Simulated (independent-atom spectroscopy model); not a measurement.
# Photoelectron survey of Li₇Sn₂

Material: Li₇Sn₂, density 3.007 g/cm³ (from a DFT-relaxed cell). Simulated without chemical shifts from Dirac-Slater cross sections, dipole angular factors and TPP-2M paths; analyser transmission is flat. The TPP-2M gap parameter is set to 0, which shortens the paths if the solid is an insulator. Listed are full shells bound by more than 14 eV, with kinetic energy above 150 eV and area above 1 % of the strongest (a doublet is listed only if both partners pass the cuts on binding and kinetic energy, and then whole if its stronger partner passes 1 %); Auger lines and the 2s levels of N, O and F are left out, and shallow levels are bands in real solids.

Conditions: photon energy 1486.7 eV, 54.7° between source and analyser.

Peaks as binding energy (eV) (assignment, relative intensity): 23.9 (Sn 4d5/2, 14.6), 24.9 (Sn 4d3/2, 10.2), 54.7 (Li 1s, 1.8), 83.6 (Sn 4p, 23.8), 137.1 (Sn 4s, 6.9), 484.9 (Sn 3d5/2, 100.0), 493.2 (Sn 3d3/2, 68.7), 714.6 (Sn 3p3/2, 53.3), 756.5 (Sn 3p1/2, 25.0), 884.7 (Sn 3s, 15.7).

Q: How do the shares of the listed intensity compare with the atomic fractions?

A: Sn: 99.4 % of the intensity, 22.2 % of the atoms; Li: 0.6 % of the intensity, 77.8 % of the atoms. Subshell cross sections and mean free paths differ from peak to peak.
